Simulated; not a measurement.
# InGaAs₂: computed properties

The calculation used DFT r2SCAN, scalar-relativistic, plane waves, PAW.

Cutoff 500 eV; k points 12×12×12 on the computed 4-atom cell (Γ-centred); Gaussian smearing, width 0.01 eV; no spin polarisation.

The structure is relaxed at this level of theory with its symmetry kept. Whether it is the stable form of this composition wasn't checked.

```cif
data_structure
_symmetry_space_group_name_H-M 'R3m:H'
_symmetry_Int_Tables_number 160
_cell_length_a 4.1634
_cell_length_b 4.1634
_cell_length_c 20.4801
_cell_angle_alpha 90.000
_cell_angle_beta 90.000
_cell_angle_gamma 120.000
_cell_volume 307.44
loop_
_atom_site_label
_atom_site_type_symbol
_atom_site_symmetry_multiplicity
_atom_site_Wyckoff_symbol
_atom_site_fract_x
_atom_site_fract_y
_atom_site_fract_z
_atom_site_occupancy
In1 In 3 a 0.33333 0.66667 0.04222 1
Ga1 Ga 3 a 0.66667 0.33333 0.20851 1
As1 As 3 a 0.66667 0.33333 0.32801 1
As2 As 3 a 0.33333 0.66667 0.17127 1
```

| Quantity | Value |
| --- | --- |
| Space group | R3m (No. 160) |
| Volume per atom | 25.62 Å³ |
| Formation energy from the elements' standard states (uncorrected) | -0.387 eV/atom |
| Generalised Kohn–Sham band gap | 0.12 eV, direct at Γ |
| Löwdin character of the top 1 eV of the valence band | As 4p 79 %, In 5p 13 % |
| Löwdin character of the lowest 1 eV of the conduction band | Ga 4s 30 %, As 4p 25 %, As 4s 19 %, Ga 4p 15 % |
| Electron masses at the edge by Cartesian direction of the computed cell, whose vectors are (2.082, 1.202, 6.827), (-2.082, 1.202, 6.827), (0.000, -2.404, 6.827) Å (m_e; degenerate bands sorted by energy; no spin-orbit coupling) | x: 0.019; y: 0.019; z: 0.034 |
| Hole masses at the edge by Cartesian direction of the computed cell, whose vectors are (2.082, 1.202, 6.827), (-2.082, 1.202, 6.827), (0.000, -2.404, 6.827) Å (m_e; degenerate bands sorted by energy; no spin-orbit coupling) | x: 0.54, 0.020; y: 0.54, 0.020; z: 0.91, 0.91 |
| Bader charges (e) | In (1 in the cell) 0.83, Ga (1 in the cell) 0.76, As (1 in the cell) -0.83, As (1 in the cell) -0.76 |

Timing: 5 of the runs behind this took 46 s to 4.5 min of wall time each (median 57 s), on one thread of Intel Xeon 6975P-C (Granite Rapids), where recorded. Among them: r2SCAN single point, 4.5 min. Launch command of the longest: `dft run input.yaml --threads 1 --pin off --max-ram 2560MiB --backend cpu --events-out ev --progress --plain --runs-dir out`. Some hosts were shared with other jobs. The program was a development build.
